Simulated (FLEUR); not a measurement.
# SnP (Fm-3m) in FLEUR: single point with RPBE

Aim: the single point of SnP with RPBE.

Program: FLEUR MaX-R8.1 (later development tree). These are calculated values, not measurements. Logs are shortened: lines on timing, memory, paths and dates and some standing lists are left out, and cuts for length are marked.

## Step 1: The cell of the first run

Symmetry: Fm-3m, No. 225, cubic system. Conventional cell: a = 5.327 Å, b = 5.327 Å, c = 5.327 Å, α = 90.00°, β = 90.00°, γ = 90.00°. Sn (site symmetry m-3m) is surrounded by 6 P at 2.66 Å. Around P (site symmetry m-3m) lie 6 Sn at 2.66 Å.

The cell comes from a database or a generator and needn't be the stable form of this composition.

## Step 2: Single point, RPBE, spin-orbit coupling, no magnetisation (cell squeezed)

inp.xml reads:

```xml
<?xml version="1.0" encoding="UTF-8" standalone="no"?>
<fleurInput fleurInputVersion="0.39">
   <comment>
      SnP                                                                                                 
   </comment>
   <calculationSetup>
      <cutoffs Kmax="4.0" Gmax="20.0" GmaxXC="20.0" numbands="all"/>
      <scfLoop itmax="50" minDistance="0.0001" maxIterBroyd="15" imix="Anderson" alpha="0.05" precondParam="0.0" spinf="2.0" sdNocoIR="T"/>
      <coreElectrons ctail="T" frcor="F" kcrel="0" coretail_lmax="0"/>
      <xcFunctional name="Rpbe" relativisticCorrections="F"/>
      <magnetism jspins="1"/>
      <soc l_soc="T" theta="0.0" phi="0.0" spav="F"/>
      <expertModes spex="0" secvar="F"/>
      <geometryOptimization l_f="F" forcealpha="1.0" forcemix="BFGS" epsdisp="0.00001" epsforce="0.00001"/>
      <ldaU l_linMix="F" mixParam="0.05" spinf="1.0"/>
   </calculationSetup>
   <cell>
      <bzIntegration valenceElectrons="33.0" mode="hist" fermiSmearingEnergy="0.00183747">
         <kPointListSelection listName="default-1"/>
         <!-- k-points included here -->
         <xi:include xmlns:xi="http://www.w3.org/2001/XInclude" href="kpts.xml"> </xi:include>
      </bzIntegration>
      <!-- symmetry operations included here -->
      <xi:include xmlns:xi="http://www.w3.org/2001/XInclude" href="sym.xml"> </xi:include>
      <bulkLattice scale="1.0">
         <bravaisMatrix>
            <row-1>    0.0000000000000000     5.0330842256392794     5.0330842256392794</row-1>
            <row-2>    5.0330842256392794     0.0000000000000000     5.0330842256392794</row-2>
            <row-3>    5.0330842256392794     5.0330842256392794     0.0000000000000000</row-3>
         </bravaisMatrix>
      </bulkLattice>
   </cell>
   <atomSpecies>
      <species name="Tin (Sn)" element="Sn" atomicNumber="50">
         <mtSphere radius="2.54" gridPoints="839" logIncrement="0.015"/>
         <atomicCutoffs lmax="7" lnonsphr="5"/>
         <electronConfig flipSpins="F">
            <coreConfig>(1s1/2) (2s1/2) (2p1/2) (2p3/2) (3s1/2) (3p1/2) (3p3/2) (3d3/2) (3d5/2)</coreConfig>
            <valenceConfig>(4s1/2) (4p1/2) (4p3/2) (5s1/2) (4d3/2) (4d5/2) (5p1/2) (5p3/2)</valenceConfig>
            <stateOccupation state="(5p1/2)" spinUp="0.333333" spinDown="0.333333"/>
            <stateOccupation state="(5p3/2)" spinUp="0.666667" spinDown="0.666667"/>
         </electronConfig>
         <energyParameters s="5" p="5" d="4" f="4"/>
         <lo type="SCLO" l="0" n="4" eDeriv="0"/>
         <lo type="SCLO" l="1" n="4" eDeriv="0"/>
         <lo type="SCLO" l="1" n="4" eDeriv="1"/>
         <lo type="SCLO" l="2" n="4" eDeriv="2"/>
         <lo type="SCLO" l="3" n="4" eDeriv="2"/>
      </species>
      <species name="Phosphorous (P)" element="P" atomicNumber="15">
         <mtSphere radius="2.12" gridPoints="701" logIncrement="0.016"/>
         <atomicCutoffs lmax="6" lnonsphr="4"/>
         <electronConfig flipSpins="F">
            <coreConfig>(1s1/2) (2s1/2)</coreConfig>
            <valenceConfig>(2p1/2) (2p3/2) (3s1/2) (3p1/2) (3p3/2)</valenceConfig>
            <stateOccupation state="(3p1/2)" spinUp="0.500000" spinDown="0.500000"/>
            <stateOccupation state="(3p3/2)" spinUp="1.000000" spinDown="1.000000"/>
         </electronConfig>
         <energyParameters s="3" p="3" d="3" f="4"/>
         <lo type="SCLO" l="1" n="2" eDeriv="0"/>
         <lo type="SCLO" l="0" n="3" eDeriv="2"/>
         <lo type="SCLO" l="2" n="3" eDeriv="2"/>
         <lo type="SCLO" l="3" n="4" eDeriv="2"/>
      </species>
   </atomSpecies>
   <atomGroups>
      <atomGroup species="Tin (Sn)">
         <relPos label="                   1">1.000/2.000 1.000/2.000 1.000/2.000</relPos>
         <force calculate="T" relaxXYZ="TTT"/>
      </atomGroup>
      <atomGroup species="Phosphorous (P)">
         <relPos label="                   2">.0000000000 .0000000000 .0000000000</relPos>
         <force calculate="T" relaxXYZ="TTT"/>
      </atomGroup>
   </atomGroups>
   <output dos="F" band="F" slice="F">
      <checks vchk="F" cdinf="F"/>
      <bandDOS minEnergy="-.5*Htr" maxEnergy="0.5*Htr" sigma="0.015" storeEVData="T"/>
      <vacuumDOS vacdos="F" integ="F" star="F" nstars="0" locx1="0.0" locy1="0.0" locx2="0.0" locy2="0.0" nstm="0" tworkf="0.0"/>
      <unfoldingBand unfoldBand="F" supercellX="1" supercellY="1" supercellZ="1"/>
      <plotting iplot="0" polar="F">
         <plot TwoD="T" vec1="  1.0  0.0  0.0" vec2="  0.0  1.0  0.0" vec3="  0.0  0.0  1.0" zero="  0.0  0.0  0.0" file="plot"/>
      </plotting>
      <chargeDensitySlicing numkpt="0" minEigenval="0.0" maxEigenval="0.0" nnne="0" pallst="F"/>
      <specialOutput eonly="F"/>
      <moessbauerParams electricFieldGradient="T" isomerShift="T" coreHyperfine="T" valenceHyperfine="T"/>
      <magneticCircularDichroism mcd="F" energyLo="-10.0" energyUp="0.0"/>
   </output>
  <!-- We include the file relax.xml here to enable relaxations (see documentation) -->
  <xi:include xmlns:xi="http://www.w3.org/2001/XInclude" href="relax.xml"> <xi:fallback/> </xi:include>
</fleurInput>
```

crystal.txt reads:

```
SnP
&input cartesian=F /
0.0000000000  2.6633934728  2.6633934728
2.6633934728  0.0000000000  2.6633934728
2.6633934728  2.6633934728  0.0000000000
1.8897261246
1.0 1.0 1.0

2
50 0.5000000000  0.5000000000  0.5000000000
15 0.0000000000  0.0000000000  0.0000000000

&soc 0.0 0.0 /
&kpt div1=5 div2=5 div3=5 gamma=T /
```

Potentials or basis: all-electron, FLAPW.

Run with:

```
> inpgen -f crystal.txt -profile fast
> # inp.xml edited to the form shown
> fleur_MPI
```

The log of the run:

```text
Welcome to FLEUR        (www.flapw.de)
      MaX-Release 8.1          (www.max-centre.eu)

 ========== k-point set info ==========
 Selected k-point list: default-1
 k-point list type: mesh
 5 x 5 x 5
 Number of k points: 21

 ------------Calculation Setup---------------------------
 Number of MPI-tasks      :            1
 Number of PE/node        :            1
 Number of OMP-threads    :            1
 Most efficient MPI parallelization for:
           1           3           7          21
 Additional eigenvalue parallelization possible
 Number of basis functions:          361
 Approximate size of matrices (H+S) per k-point:         0.002 GB
 --------------------------------------------------------
 Iteration:     1   Distance:       6.95130947 me/bohr^3
 Iteration:     2   Distance:       6.37897768 me/bohr^3
 Iteration:     3   Distance:       3.01150225 me/bohr^3
 Iteration:     4   Distance:       0.80417863 me/bohr^3
 Iteration:     5   Distance:       0.63005994 me/bohr^3
 Iteration:     6   Distance:       0.17490878 me/bohr^3
 Iteration:     7   Distance:       0.12021559 me/bohr^3
 Iteration:     8   Distance:       0.02415746 me/bohr^3
 Iteration:     9   Distance:       0.00476683 me/bohr^3
 Iteration:    10   Distance:       0.00331565 me/bohr^3
 Iteration:    11   Distance:       0.00059061 me/bohr^3
 Iteration:    12   Distance:       0.00056542 me/bohr^3
 Iteration:    13   Distance:       0.00007618 me/bohr^3

 ********************************************************************
 Run finished successfully
 Stop message:
   all done
 ********************************************************************
```

out.xml (last iteration):

```text
<iteration numberForCurrentRun="   13" overallNumber="   13">
         <energyParameters units="Htr">
            <atomicEP atomType="1" spin="1" branch="5s" branchLowest="-4.38" branchHighest="0.94" value="0.0756114936"/>
            <atomicEP atomType="1" spin="1" branch="5p" branchLowest="-2.75" branchHighest="1.60" value="0.2747492359"/>
            <atomicEP atomType="1" spin="1" branch="4d" branchLowest="-16.81" branchHighest="-0.36" value="-0.3919710832"/>
            <atomicEP atomType="1" spin="1" branch="4f" branchLowest="-9.99" branchHighest="1.99" value="0.6145944076"/>
            <loAtomicEP atomType="1" spin="1" branch="4s" branchLowest="-30.48" branchHighest="-4.38" value="-4.3800343079"/>
            <loAtomicEP atomType="1" spin="1" branch="4p" branchLowest="-25.09" branchHighest="-2.75" value="-2.7611695883"/>
            <loAtomicEP atomType="1" spin="1" branch="4p" branchLowest="-25.09" branchHighest="-2.75" value="-2.7611695883"/>
            <loAtomicEP atomType="1" spin="1" branch="4d" branchLowest="-16.81" branchHighest="-0.36" value="-0.4046079076"/>
            <loAtomicEP atomType="1" spin="1" branch="4f" branchLowest="-9.99" branchHighest="1.99" value="0.6145952684"/>
            <atomicEP atomType="2" spin="1" branch="3s" branchLowest="-5.80" branchHighest="0.92" value="-0.0589658708"/>
            <atomicEP atomType="2" spin="1" branch="3p" branchLowest="-3.96" branchHighest="1.45" value="0.1741083744"/>
            <atomicEP atomType="2" spin="1" branch="3d" branchLowest="-9.99" branchHighest="2.01" value="0.3941753565"/>
            <atomicEP atomType="2" spin="1" branch="4f" branchLowest="-9.99" branchHighest="4.27" value="0.5636797812"/>
            <loAtomicEP atomType="2" spin="1" branch="2p" branchLowest="-9.99" branchHighest="-3.96" value="-3.9627512805"/>
            <loAtomicEP atomType="2" spin="1" branch="3s" branchLowest="-5.80" branchHighest="0.92" value="-0.0589658708"/>
            <loAtomicEP atomType="2" spin="1" branch="3d" branchLowest="-9.99" branchHighest="2.01" value="0.3941743363"/>
            <loAtomicEP atomType="2" spin="1" branch="4f" branchLowest="-9.99" branchHighest="4.27" value="0.5636830208"/>
         </energyParameters>
         <eigenvalues>
            <eigenvaluesAt spin="1" ikpt="1" k_x="0.00000000" k_y="0.00000000" k_z="0.00000000">
                      -4.3800331437       -4.3800331437       -3.9849729014       -3.9849729014       -3.9514920890
                      -3.9514920890       -3.9514919319       -3.9514919319       -2.9308598836       -2.9308598836
                      -2.6662626143       -2.6662626143       -2.6662619039       -2.6662619039       -0.4299610820
                      -0.4299610820       -0.4299606364       -0.4299606364       -0.3923909741       -0.3923909741
                      -0.3923906818       -0.3923906818       -0.3919406109       -0.3919406109       -0.1369249619
                      -0.1369249619        0.3258242209        0.3258242209        0.3338132173        0.3338132173
[... 119 lines left out ...]
                      10.1497665387       12.3981592343       12.3981592343       13.2608259538       13.2608259538
                      13.7727318172       13.7727318172       13.7878305738       13.7878305738       13.7878326319
                      13.7878326319
            </eigenvaluesAt>
[... 416 lines left out ...]
            <coreIsomerShift atomType="1" isTotal="193894.04370">
               <shell n="1" l="0" isomerShift="169574.77730"/>
               <shell n="2" l="0" isomerShift="19875.94054"/>
               <shell n="2" l="1" isomerShift="477.97208"/>
               <shell n="3" l="0" isomerShift="3865.04064"/>
               <shell n="3" l="1" isomerShift="100.31313"/>
               <shell n="3" l="2" isomerShift="0.00002"/>
            </coreIsomerShift>
            <coreIsomerShift atomType="2" isTotal="2385.03852">
               <shell n="1" l="0" isomerShift="2221.08872"/>
               <shell n="2" l="0" isomerShift="163.94981"/>
            </coreIsomerShift>
            <isomerShift atomType="1" nucleusRadius="0.0001161" averageDensity="194733.74363"/>
            <isomerShift atomType="2" nucleusRadius="0.0000742" averageDensity="2397.70532"/>
            <electricFieldGradient atomType="1" VXX="-0.00011" VYY="-0.00011" VZZ="0.00023" asymParam="0.00000">
            </electricFieldGradient>
            <electricFieldGradient atomType="2" VXX="0.00005" VYY="0.00005" VZZ="-0.00011" asymParam="0.00000">
            </electricFieldGradient>
         </moessbauerParams>
         <totalEnergy                                    value="    -6521.6169496984" units="Htr">
            <sumOfEigenvalues                            value="    -3909.4542913067">
               <coreElectrons value="-3857.8838190959"/>
               <valenceElectrons value="-51.5704722108"/>
            </sumOfEigenvalues>
            <densityCoulombPotentialIntegral value="-10515.7423417498"/>
            <densityEffectivePotentialIntegral value="-10760.3276866673"/>
            <chargeDenXCDenIntegral value="-189.1517813258"/>
            <FockExchangeEnergyValence value="0.0000000000"/>
            <FockExchangeEnergyCore value="0.0000000000"/>
            <atomTypeDependentContributions atomType="1">
               <electronNucleiInteractionDifferentMTs value="7486.7841688428"/>
               <MadelungTerm value="-26.2744456151"/>
            </atomTypeDependentContributions>
            <atomTypeDependentContributions atomType="2">
               <electronNucleiInteractionDifferentMTs value="404.0053195550"/>
               <MadelungTerm value="-8.4034588455"/>
            </atomTypeDependentContributions>
            <tkbTimesEntropy value="0.0003407040"/>
            <freeEnergy value="-6521.6172904025"/>
            <extrapolationTo0K value="-6521.6171200505"/>
         </totalEnergy>
         <densityConvergence units="me/bohr^3">
            <chargeDensity spin="1" distance="0.0000761776"/>
         </densityConvergence>
      </iteration>
```

It took 4 min on 1 thread of Arm Neoverse V2, shared host; peak memory 0.17 GiB.

Results:

```
Free energy                                           : -177462.2470 eV
Band gap on the k mesh                                : none (metal or under the smearing width)
Valence electrons inside the program's atomic spheres : Sn 20.06; P 9.18 (radii Sn 2.54, P 2.12 bohr)
```

Levels at points of the mesh, in eV from the Fermi level:
```tsv
k point	band 32	band 33	band 34	band 35	band 36	band 37
(0.00, 0.00, 0.00)	-1.34	-0.34	-0.34	5.76	5.76	5.76
```

Core levels (eV from the Fermi level):
| atom | levels |
| --- | --- |
| 1 Sn | 1s1/2 -28992.2, 2s1/2 -4371.4, 2p1/2 -4081.6, 2p3/2 -3851.0, 3s1/2 -839.9, 3p1/2 -722.4, 3p3/2 -680.3, 3d3/2 -473.1, 3d5/2 -464.4 |
| 2 P | 1s1/2 -2078.2, 2s1/2 -168.2 |

Caveat: the k mesh is coarse (spacing up to 0.41 Å⁻¹), so the values aren't converged.
